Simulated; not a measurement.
B2W:

```
W B
1.0
     3.02000    0.00000    0.00000
    -1.51000    2.61540    0.00000
     0.00000    0.00000    3.05000
W B
1 2
Direct
  0.00000 0.00000 0.00000
  0.66667 0.33333 0.50000
  0.33333 0.66667 0.50000
```

- Program: an electronic-structure code
- Task: relaxation of cell and atoms
- Functional: PBEsol
- Potentials or basis: built-in PAW
- Cutoff: 420 eV (not typed: the program's choice for these potentials)
- k mesh: 10 × 10 × 9
- Occupations: fermi-dirac, width 0.05 eV
- Spin: no spin polarisation
- Hubbard terms: W d U = 3 eV

At the start: volume 8.03 Å³/atom.

Q: How do energy, volume and symmetry change on relaxing?

A: It ends after 12 steps and the volume is 8.74 Å³/atom (+8.9 %); space group P6/mmm (No. 191, to 0.05 Å).

The path:
| step | energy change (eV) | largest force (eV/Å) | volume (Å³) |
| --- | --- | --- | --- |
| 1 | 0.0000 | 0.0000 | 24.09 |
| 2 | -0.1969 | 0.0000 | 25.80 |
| 3 | -0.2157 | 0.0000 | 26.01 |
| 4 | -0.2292 | 0.0000 | 26.10 |
| 5 | -0.2293 | 0.0000 | 26.14 |
| 6 | -0.2293 | 0.0000 | 26.23 |
| 7 | -0.2294 | 0.0000 | 26.17 |
| 8 | -0.2294 | 0.0000 | 26.17 |
| 9 | -0.2370 | 0.0000 | 26.17 |
| 10 | -0.2373 | 0.0000 | 26.22 |
| 11 | -0.2373 | 0.0000 | 26.23 |
| 12 | -0.2374 | 0.0000 | 26.23 |

Final structure:
```
CELL_PARAMETERS angstrom
2.96378 0.00000 0.00000
-1.48189 2.56671 0.00000
0.00000 0.00000 3.44786
ATOMIC_POSITIONS crystal
W 0.00000 0.00000 0.00000
B 0.66667 0.33333 0.50000
B 0.33333 0.66667 0.50000
```

Caveat: the plane-wave basis is chosen anew once the cell has moved, so the energies of steps on either side of that aren't comparable; U without spin polarisation on a metal has little footing; the PAW data sets come from PBE, with cores solved anew for the run's functional, which leaves a small shift of forces and pressure; the U is typed as a test and isn't derived for this compound.

The PBEsol+U cell relaxation behind this (3 atoms in its input) took 16 s of wall time on 2 threads of Arm Neoverse V2, with a peak memory of 0.33 GiB. Launch command: `dft run input.yaml --threads 2 --pin off --max-ram 5632MiB --backend cpu --events-out ev --progress --plain --runs-dir out`. The host was shared with other jobs. The program was a development build.
